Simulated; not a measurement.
The system is TiRh3.

```
Rh Ti
1.0
     3.82200    0.00000    0.00000
     0.00000    3.82200    0.00000
     0.00000    0.00000    3.82200
Rh Ti
3 1
Cartesian
  1.9110 1.9110 0.0000
  1.9110 0.0000 1.9110
  0.0000 1.9110 1.9110
  0.0000 0.0000 0.0000
```

| Item | Value |
| --- | --- |
| Program | unnamed code |
| Task | relaxation of cell and atoms |
| Functional | RPBE |
| Potentials or basis | built-in PAW |
| Cutoff | 420 eV (not typed: the program's choice for these potentials) |
| k mesh | 7 × 7 × 7 |
| Occupations | fermi-dirac, width 0.05 eV |
| Spin | no spin polarisation |

At the start: volume 13.96 Å³/atom.

Q: Where does the relaxation end?

A: It ends after 5 steps and the volume is 14.53 Å³/atom (+4.1 %); space group Pm-3m (No. 221, to 0.05 Å).

Step by step:
```
step  energy change (eV)  largest force (eV/Å)  volume (Å³)
   1              0.0000                0.0000        55.83
   2             -0.0303                0.0000        59.90
   3             -0.0645                0.0000        58.27
   4             -0.0648                0.0000        58.13
   5             -0.0662                0.0000        58.13
```

Final structure:
```yaml
crystal:
  lattice:
    - [3.87385, 0.00000, 0.00000]
    - [0.00000, 3.87385, 0.00000]
    - [0.00000, 0.00000, 3.87385]
  atoms:
    - { symbol: Rh, position: [0.50000, 0.50000, 0.00000] }
    - { symbol: Rh, position: [0.50000, 0.00000, 0.50000] }
    - { symbol: Rh, position: [0.00000, 0.50000, 0.50000] }
    - { symbol: Ti, position: [0.00000, 0.00000, 0.00000] }
```

Caveat: the plane-wave basis is chosen anew once the cell has moved, so the energies of steps on either side of that aren't comparable; the PAW data sets come from PBE, with cores solved anew for the run's functional, which leaves a small shift of forces and pressure.

Time and hardware: the RPBE cell relaxation behind this (4 atoms in its input) took 8 s of wall time on 2 threads of Arm Neoverse V1, with a peak memory of 0.37 GiB. Command: `dft run input.yaml --threads 2 --pin off --max-ram 5632MiB --backend cpu --events-out ev --progress --plain --runs-dir out`. The host was shared, and the program was a development build.
